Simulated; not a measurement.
**MgPd: levels along high-symmetry lines**

```xyz
2
Lattice="3.1554 0.0000 0.0000 0.0000 3.1554 0.0000 0.0000 0.0000 3.1554" Properties=species:S:1:pos:R:3 pbc="T T T"
Mg    0.0000    0.0000    0.0000
Pd    1.5777    1.5777    1.5777
```

Atoms are numbered in the order listed.

The conventional cell has a = 3.155 Å, b = 3.155 Å, c = 3.155 Å, α = 90.00°, β = 90.00°, γ = 90.00°. Mg (atom 1) is surrounded by 8 Pd at 2.73 Å. Around Pd (atom 2) lie 8 Mg at 2.73 Å.

The cell is the one relaxed in the Materials Project (mp-506), not relaxed further here; entries there can be hypothetical.

Spin polarisation is left out, and whether a magnetic state lies lower isn't shown here.

The calculation used DFT, PBEsol, all-electron LAPW, scalar-relativistic.

Numerical set-up: a Γ-centred 13×13×13 k mesh, Fermi–Dirac smearing of 0.08 eV, basis error target 0.25 meV/atom, no spin polarisation.

Points in fractions of the reciprocal vectors of this cell: Γ (0, 0, 0), X (0, 0.5, 0), M (0.5, 0.5, 0), R (0.5, 0.5, 0.5). The path joins them by straight lines in the order Γ–X–M–Γ–R–X–R–M; legs that retrace an earlier one aren't tabulated. Energies are in eV from the Fermi level.

**Question.** Is there a gap?

**Answer.** none: bands cross the Fermi level, a metal.

**Question.** List the levels between -20 and 5 eV at the symmetry points.

**Answer.** 
Γ: -7.71, -4.10 (×2), -2.09 (×3)
X: -5.04, -3.73, -3.48, -2.86 (×2), -1.99, -0.32
M: -4.87, -3.77, -2.74 (×2), -1.38, -0.31 (×2), 2.61
R: -4.27 (×3), -1.33 (×2), 3.37 (×3)

The run behind this (2 atoms in its input) took 22 s of wall time on one thread of Intel Xeon 6975P-C (Granite Rapids). Launch command: `dft run input.yaml --threads 1 --pin off --max-ram 2048MiB --backend cpu --events-out ev --progress --plain --runs-dir out`. The host was shared, and the program was a development build.
